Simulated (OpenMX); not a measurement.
Runs of OpenMX 3.8.5 on PtS. The structure is tetragonal, space group P4_2/mmc (No. 131). The conventional cell has a = 3.494 Å, b = 3.494 Å, c = 6.116 Å, α = 90.00°, β = 90.00°, γ = 90.00°. Around Pt (site symmetry mmm) lie 4 S at 2.32 Å. S (site symmetry -4m2) has 4 Pt at 2.32 Å as nearest neighbours. The cell comes from a database or a generator and needn't be the stable form of this composition.

```csv
level,gap on the mesh (eV),pressure (GPa),largest force (eV/Å)
PBE,0.30,5.3,0.01
PBE+D3(BJ),0.30,1.1,0.01
PBE+D4,0.30,1.2,0.01
PBE+D3,0.30,(a),0.01
```

Alike in all rows: task single point; potentials or basis OpenMX 2013 PBE set, Pt7.0-s3p2d2f1, S7.0-s2p2d1f1, grid cutoff 400 Ry; no spin polarisation; cell as given; k mesh 7 × 7 × 5; smearing fermi-dirac 0.05 eV.

Task: Estimate the missing entries.

Result: (a) 1.3.

Caveats: spin-orbit coupling is left out, which moves the levels of the heavy elements; an odd mesh through Γ misses points on the zone boundary, where band edges often lie; the basis of atomic orbitals isn't converged, which shifts pressures, moduli and gaps.

A k mesh can miss the band edges, and the runs leave out spin-orbit coupling on Pt.

Wall time of the runs with 4 atoms in the input: PBE+D4 single point, 3.7 min; PBE+D3(BJ) single point, 3.7 min; PBE single point, 3.8 min; PBE+D3 single point, 3.8 min. They ran on one thread of Arm Neoverse V2. This isn't a like-for-like benchmark. The hosts were shared with other jobs, which can slow a run.
